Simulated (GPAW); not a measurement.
# SiC (Moissanite 3C) (F-43m) in GPAW: settings compared

One crystal, SiC (Moissanite 3C), is run at these levels: SCAN+D4, PBE, SCAN, mBEEF; tasks: equation of state.

Program: GPAW 26.7.0. These are calculated values, not measurements. Logs are shortened: lines on timing, memory, paths and dates and some standing lists are left out, and cuts for length are marked. The log counts tension as positive stress, the text compression.

**1. The structure**

It takes space group F-43m (No. 216, cubic). Conventional cell: a = 4.358 Å, b = 4.358 Å, c = 4.358 Å, α = 90.00°, β = 90.00°, γ = 90.00°. Around Si (site symmetry -43m) lie 4 C at 1.89 Å. Around C (site symmetry -43m) lie 4 Si at 1.89 Å.

**2. Equation of state, SCAN+D4**

run.py

```python
from ase.calculators.mixing import SumCalculator
from ase.eos import EquationOfState
from ase.io import Trajectory
from ase.spacegroup import crystal
from ase.units import GPa
from dftd4.ase import DFTD4
from gpaw import GPAW, PW

# Si 4a
# C 4c
atoms = crystal(['Si', 'C'],
                basis=[[0.0, 0.0, 0.0],
                       [0.25, 0.25, 0.25]],
                spacegroup=216, setting=1,  # F-43m
                cellpar=[4.358, 4.358, 4.358, 90.0, 90.0, 90.0],
                primitive_cell=True)

traj = Trajectory('eos.traj', 'w')
volumes, energies = [], []
for x in [0.94, 0.96, 0.98, 1.0, 1.02, 1.04, 1.06]:
    a = atoms.copy()
    a.set_cell(atoms.cell * x**(1 / 3), scale_atoms=True)
    calc = GPAW(mode=PW(800),
                xc='MGGA_X_SCAN+MGGA_C_SCAN',
                kpts={'size': (10, 10, 10), 'gamma': True},
                occupations={'name': 'fermi-dirac', 'width': 0.05},
                nbands=11,
                convergence={'density': 1e-05, 'energy': 1e-05},
                maxiter=150,
                txt=f'eos-{x:.2f}.txt')
    a.calc = SumCalculator([calc, DFTD4(method='scan')])
    energies.append(a.get_potential_energy())
    volumes.append(a.get_volume())
    p = -a.get_stress()[:3].mean() / GPa
    calc.write(f'eos-{x:.2f}.gpw')
    traj.write(a)
    print(f'{x:.2f} {volumes[-1]:10.4f} A^3 {energies[-1]:14.6f} eV {p:9.3f} GPa', flush=True)

v0, e0, B = EquationOfState(volumes, energies, eos='birchmurnaghan').fit()
print(f'V0 = {v0:.4f} A^3, E0 = {e0:.6f} eV, B0 = {B / GPa:.2f} GPa')
```

Potentials or basis: GPAW PAW data sets (gpaw-data 1.2.1), pw.

Command:

```bash
$ OMP_NUM_THREADS=1 python run.py
```

Log:

```text
__  _  _
 | _ |_)|_||  |
 |__||  | ||/\| - 26.7.0

Input parameters:
  mode=PW(ecut=800.0),
  convergence={'density': 1e-05, 'energy': 1e-05},
  kpts=MonkhorstPack(size=(10, 10, 10), gamma=True),
  maxiter=150,
  nbands=11,
  occupations=Occupations(name='fermi-dirac', width=0.05),
  xc=XC(name='MGGA_X_SCAN+MGGA_C_SCAN')

Diagonalizing LCAO Hamiltonian
Converting LCAO to pw mode

          C
       Si

Atoms  # Å, Bohr magnetons
|   | symbol |        x |        y |        z |    initial magnetic moments |
|---|--------|----------|----------|----------|-----------------------------|
| 0 |     Si | 0.000000 | 0.000000 | 0.000000 | ( 0.0000,  0.0000,  0.0000) |
| 1 |      C | 1.074775 | 1.074775 | 1.074775 | ( 0.0000,  0.0000,  0.0000) |

Unit cell  # Å
| periodic |        x |        y |        z |  lengths |    angles |
|----------|----------|----------|----------|----------|-----------|
|      yes | 0.000000 | 2.149550 | 2.149550 | 3.039923 | 60.000000 |
|      yes | 2.149550 | 0.000000 | 2.149550 | 3.039923 | 60.000000 |
|      yes | 2.149550 | 2.149550 | 0.000000 | 3.039923 | 60.000000 |

Number of symmetries: 24
Symmetry operations  # r_c * U_cc + t_c -> r_c
|    | kind |            matrix            |
|----|------|------------------------------|
|  0 |  E   |  1, 0, 0,  0, 1, 0,  0, 0, 1 |
|  1 |  σ   |  1, 0, 0,  0, 0, 1,  0, 1, 0 |
|  2 |  σ   |  1, 0,-1,  0, 1,-1,  0, 0,-1 |
|  3 |  C3  |  1, 0,-1,  0, 0,-1,  0, 1,-1 |
|  4 |  C3  |  1,-1, 0,  0,-1, 1,  0,-1, 0 |
|  5 |  σ   |  1,-1, 0,  0,-1, 0,  0,-1, 1 |
|  6 |  σ   |  0, 1, 0,  1, 0, 0,  0, 0, 1 |
|  7 |  C3  |  0, 1, 0,  0, 0, 1,  1, 0, 0 |
|  8 |  C2  |  0, 1,-1,  1, 0,-1,  0, 0,-1 |
|  9 |  S4  |  0, 1,-1,  0, 0,-1,  1, 0,-1 |
| 10 |  C3  |  0, 0, 1,  1, 0, 0,  0, 1, 0 |
| 11 |  σ   |  0, 0, 1,  0, 1, 0,  1, 0, 0 |
| 12 |  S4  |  0, 0,-1,  1, 0,-1,  0, 1,-1 |
| 13 |  C3  |  0, 0,-1,  0, 1,-1,  1, 0,-1 |
| 14 |  S4  |  0,-1, 1,  1,-1, 0,  0,-1, 0 |
| 15 |  C2  |  0,-1, 1,  0,-1, 0,  1,-1, 0 |
| 16 |  C3  |  0,-1, 0,  1,-1, 0,  0,-1, 1 |
| 17 |  S4  |  0,-1, 0,  0,-1, 1,  1,-1, 0 |
| 18 |  S4  | -1, 1, 0, -1, 0, 1, -1, 0, 0 |
| 19 |  C3  | -1, 1, 0, -1, 0, 0, -1, 0, 1 |
| 20 |  C3  | -1, 0, 1, -1, 1, 0, -1, 0, 0 |
| 21 |  S4  | -1, 0, 1, -1, 0, 0, -1, 1, 0 |
| 22 |  σ   | -1, 0, 0, -1, 1, 0, -1, 0, 1 |
| 23 |  C2  | -1, 0, 0, -1, 0, 1, -1, 1, 0 |

BZ-sampling:
  Number of BZ points: 1000
  Number of IBZ points: 47

  Monkhorst-Pack size: [10, 10, 10]
  Monkhorst-Pack shift: [0.05, 0.05, 0.05]

K-points  # in reciprocal-cell coordinates
|     |                                coordinates |     weight |
|-----|--------------------------------------------|------------|
|   0 | (  0.00000000,   0.00000000,   0.00000000) | 0.00100000 |
|   1 | (  0.10000000,   0.10000000,   0.00000000) | 0.00600000 |
|   2 | (  0.10000000,   0.10000000,   0.10000000) | 0.00800000 |
|   3 | (  0.20000000,   0.10000000,   0.10000000) | 0.01200000 |
|   4 | (  0.20000000,   0.20000000,   0.00000000) | 0.00600000 |
|   5 | (  0.20000000,   0.20000000,   0.10000000) | 0.02400000 |
|   6 | (  0.20000000,   0.20000000,   0.20000000) | 0.00800000 |
|   7 | (  0.30000000,   0.20000000,   0.10000000) | 0.02400000 |
|   8 | (  0.30000000,   0.20000000,   0.20000000) | 0.02400000 |
|   9 | (  0.30000000,   0.30000000,   0.00000000) | 0.00600000 |
| ... |                                            |            |
|  46 | (  0.50000000,   0.50000000,   0.50000000) | 0.00400000 |

Plane wave coefficients: 1034
Cutoff: 800.0 eV

Spin-components: 1 (collinear spins)
Bands:           11
Projectors:      10
Spin-degeneracy: 2
Datatype:        complex128

Parallelization:
  kpt:    1
  domain: 1
  band:   1

Density:
  Valence electrons: 8.0
  Components: 1
  Grid points: [20 20 20]
  Charge: 0.0  # |e|

Potential:
  Grid points: [20 20 20]

species:
  Si:
    name:    Silicon
    Z:       14.0
    valence: 4
    core:    10
    charge:  0.0  # [|e|]
    compensation charges:
      type: gauss
      rc: 0.33  # [Å]
      lmax: 2
    cutoffs:
      filter: 1.86  # [Å]
      core: 2.06  # [Å]
    projectors
    | kind |    occ | energy [eV] | rcut [Å] |
    |------|--------|-------------|----------|
    |   3s |  2.000 |     -10.812 |    1.058 |
    |   3p |  2.000 |      -4.081 |    1.058 |
    |    s |        |      16.399 |    1.058 |
    |    p |        |      23.130 |    1.058 |
    |    d |        |       0.000 |    1.058 |

    Using partial waves for Si as LCAO basis

  C:
    name:    Carbon
    Z:       6.0
    valence: 4
    core:    2
    charge:  0.0  # [|e|]
    compensation charges:
      type: gauss
      rc: 0.20  # [Å]
      lmax: 2
    cutoffs:
      filter: 1.14  # [Å]
      core: 1.14  # [Å]
    projectors
    | kind |    occ | energy [eV] | rcut [Å] |
    |------|--------|-------------|----------|
    |   2s |  2.000 |     -13.751 |    0.635 |
    |   2p |  2.000 |      -5.284 |    0.635 |
    |    s |        |      13.461 |    0.635 |
    |    p |        |      21.927 |    0.635 |
    |    d |        |       0.000 |    0.635 |

    Using partial waves for C as LCAO basis

Reference energy: -8913.972366  # eV

eigensolver:
  PPCG
  Converge bands: occupied
  niter=2

density mixing:
  MSR1-Mixer
  Pratt-step length: 0.05
  Maximum mixing coefficient: 0.75
  Old densities: 10
  SVD Regularization: 0.005
  Good broyden scale: 1.0
  Trust region scale: 1.0
  Backstep threshold: 4.0
  History deletion threshold: 6.0
  Fourier metric: weight=20.0, sigma=0.015

occupation numbers:
  Fermi-Dirac:
    width: 0.0500  # eV

poisson solver:
  ecut: 6400.0  # eV

xc functional:
  name: MGGA_X_SCAN+MGGA_C_SCAN with 2 nearest neighbor stencil

convergence criteria:
- Maximum integral of absolute [dens]ity change: 1e-05 electrons / valence electron
- Maximum [total energy] change in last 3 cyles: 1e-05 eV / valence electron
- Maximum integral of absolute [eigenst]ate change: 4e-08 eV^2 / valence electron
maximum number of iterations: 150

SCF iterations
|iter     | |      energy | eigst |  dens |
|---------|-|-------------|-------|-------|
|iter:   1| |  -23.242476 | -0.07 |       |
|iter:   2| |  -21.010079 | -1.44 | -0.57 |
|iter:   3| |  -20.297362 | -0.90 | -0.62 |
|iter:   4| |  -20.481353 | -2.17 | -1.27 |
|iter:   5| |  -20.501451 | -2.74 | -1.60 |
|iter:   6| |  -20.503139 | -4.17 | -2.27 |
|iter:   7| |  -20.503161 | -5.38 | -2.89 |
|iter:   8| |  -20.503163c| -6.47 | -3.64 |
|iter:   9| |  -20.503164c| -7.88c| -4.37 |
|iter:  10| |  -20.503164c| -7.97c| -5.09c|

Converged in 10 steps
Energy contributions relative to reference atoms: (reference = -8913.972366)

Energy contributions:
  Kinetic:          17.338519
  Coulomb:         -13.766704
  Zero:             -0.039289
  External:          0.000000
  Xc:              -24.035690
  Entropy:          -0.000000
  Spinorbit:         0.000000
  ----------------------------
  Free energy:     -20.503164
  Extrapolated:    -20.503164

dipole moment: (-10.581772, -10.581772, -10.581772)  # |e|*Ang

Fermi level: 9.415
Eigenvalues  # (at kpt = [0.000, 0.000, 0.000])
| band index |      eig [eV] | occ [0-2] |
|------------|---------------|-----------|
|          0 |        -7.981 |     2.000 |
|          1 |         8.562 |     2.000 |
|          2 |         8.562 |     2.000 |
|          3 |         8.562 |     2.000 |
|          4 |        15.937 |     0.000 |
|          5 |        16.670 |     0.000 |
|          6 |        16.670 |     0.000 |
|          7 |        16.670 |     0.000 |
|          8 |        24.009 |     0.000 |
|          9 |        24.009 |     0.000 |
|         10 |        26.995 |     0.000 |

Gap: 1.676 eV
Transition (v -> c):
  (s=0, k=0, n=3, [0.00, 0.00, 0.00]) -> (s=0, k=41, n=4, [0.50, 0.50, 0.00])
Direct/indirect transitions are different
Direct gap: 5.103 eV
Transition at: (s=0, k=41, n=3, [0.50, 0.50, 0.00])

Stress tensor  # eV/Ang^3
|         x |         y |         z |
|-----------|-----------|-----------|
| -0.064612 | -0.000000 | -0.000000 |
| -0.000000 | -0.064612 | -0.000000 |
| -0.000000 | -0.000000 | -0.064612 |

# Writing to eos-0.96.gpw (mode='')
```

Run time: 4.3 min. Hardware: 1 thread of Intel Xeon Platinum 8259CL at 2.50GHz (Skylake/Cascade Lake), shared host; peak memory 0.43 GiB.

Results:

```
Equilibrium volume : 10.31 Å³/atom (rough: see the caveat)
Bulk modulus       : 230 GPa (rough)
```

Energy against volume, from the lowest point:
```csv
volume (Å³/atom),energy (meV/atom)
9.725,26.27
9.932,10.69
10.139,2.20
10.346,0.00
10.553,3.81
10.760,13.02
10.967,26.98
```

Caveat: the PAW data sets were made with another functional, which shifts forces and pressure a little.

**3. Equation of state, PBE**

run.py

```python
from ase.eos import EquationOfState
from ase.io import Trajectory, read
from ase.units import GPa
from gpaw import GPAW, PW, setup_paths

setup_paths.insert(0, '.')

atoms = read('SiC.xyz')

traj = Trajectory('eos.traj', 'w')
volumes, energies = [], []
for x in [0.94, 0.96, 0.98, 1.0, 1.02, 1.04, 1.06]:
    a = atoms.copy()
    a.set_cell(atoms.cell * x**(1 / 3), scale_atoms=True)
    calc = GPAW(mode=PW(800),
                xc='PBE',
                kpts={'size': (10, 10, 10), 'gamma': True},
                occupations={'name': 'fermi-dirac', 'width': 0.05},
                setups={'C': 'jth', 'Si': 'jth'},
                nbands=-7,
                convergence={'density': 1e-05, 'energy': 1e-05},
                maxiter=150,
                txt=f'eos-{x:.2f}.txt')
    a.calc = calc
    energies.append(a.get_potential_energy(force_consistent=True))
    volumes.append(a.get_volume())
    p = -a.get_stress()[:3].mean() / GPa
    calc.write(f'eos-{x:.2f}.gpw')
    traj.write(a)
    print(f'{x:.2f} {volumes[-1]:10.4f} A^3 {energies[-1]:14.6f} eV {p:9.3f} GPa', flush=True)

v0, e0, B = EquationOfState(volumes, energies, eos='birchmurnaghan').fit()
print(f'V0 = {v0:.4f} A^3, E0 = {e0:.6f} eV, B0 = {B / GPa:.2f} GPa')
```

SiC.xyz

```xyz
2
Lattice="0.0000000000 2.1790000000 2.1790000000 2.1790000000 0.0000000000 2.1790000000 2.1790000000 2.1790000000 0.0000000000" Properties=species:S:1:pos:R:3 pbc="T T T"
Si     0.0000000000      0.0000000000      0.0000000000
C      3.2685000000      3.2685000000      3.2685000000
```

Potentials or basis: JTH PAW 2.0, PBE, pw.

Command:

```bash
$ OMP_NUM_THREADS=1 python run.py
```

Wall time 96 s (1 thread of Intel Xeon Platinum 8259CL at 2.50GHz (Skylake/Cascade Lake), shared host); peak memory 0.23 GiB.

Results (log left out):

- Equilibrium volume: 10.49 Å³/atom (rough: see the caveat)
- Bulk modulus: 223 GPa (rough)

Energy against volume, from the lowest point:
```
volume (Å³/atom)  energy (meV/atom)
           9.725              43.14
           9.932              21.53
          10.139               9.17
          10.346               1.31
          10.553               0.00
          10.760               4.95
          10.967              14.33
```

Caveat: the fit is doubtful: noisy points or a state that changes with volume; the program truncates these outside data sets.

(Continued in part 2 of 2.)
